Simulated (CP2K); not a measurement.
## TiPd under changes of volume

One of the cells (16.079 Å³/atom); the others are scaled copies at fixed shape and fractional positions:

```
Pd Ti
1.0
     3.18000    0.00000    0.00000
     0.00000    3.18000    0.00000
     0.00000    0.00000    3.18000
Pd Ti
1 1
Direct
  0.00000 0.00000 0.00000
  0.50000 0.50000 0.50000
```

| Quantity | Value |
| --- | --- |
| Program | CP2K 2026.2 |
| Functional | PBE |
| Potentials or basis | POTENTIAL_UZH Pd GTH-PBE-q18, Ti GTH-PBE-q12; TZVP-MOLOPT-PBE-GTH basis |
| Density cutoff | 6803 eV |
| k mesh | 8 × 8 × 8 |
| Occupations | fermi-dirac, width 0.05 eV |
| Spin | no spin polarisation |

```tsv
volume (Å³/atom)	energy over the lowest point (meV/atom)	pressure (GPa)
15.114	?	?
15.436	14.41	7.2
15.757	3.76	3.5
16.079	0.00	0.3
16.400	2.39	-2.6
16.722	10.30	-5.2
17.043	23.12	-7.5
```

Problem. What does the run at 15.114 Å³/atom give?

Solution. Energy over the lowest point 32.73 meV/atom; pressure 11.2 GPa.

Worked out: A Birch-Murnaghan fit of order 3 (a polynomial in V^(-2/3)) to the other rows has its minimum at 16.11 Å³/atom with B0 = V·E''(V) = 152 GPa and B' = 4.6. It gives 32.81 meV/atom at 15.114 Å³/atom, against the run's 32.73, and -dE/dV = 11.2 GPa, against 11.2.

Energies are extrapolated to zero smearing.

Caveats: the basis of atomic orbitals isn't converged, which shifts pressures, moduli and gaps.

Run times: 7 timed runs behind this (PBE single point; inputs of 2 atoms) took 68 to 86 s of wall time each (median 75 s), on one thread of Arm Neoverse V1. Launch command: `OMP_NUM_THREADS=1 cp2k.psmp -i tipd_eos.inp -o tipd_eos.out`. The hosts were shared, so the times are rough.
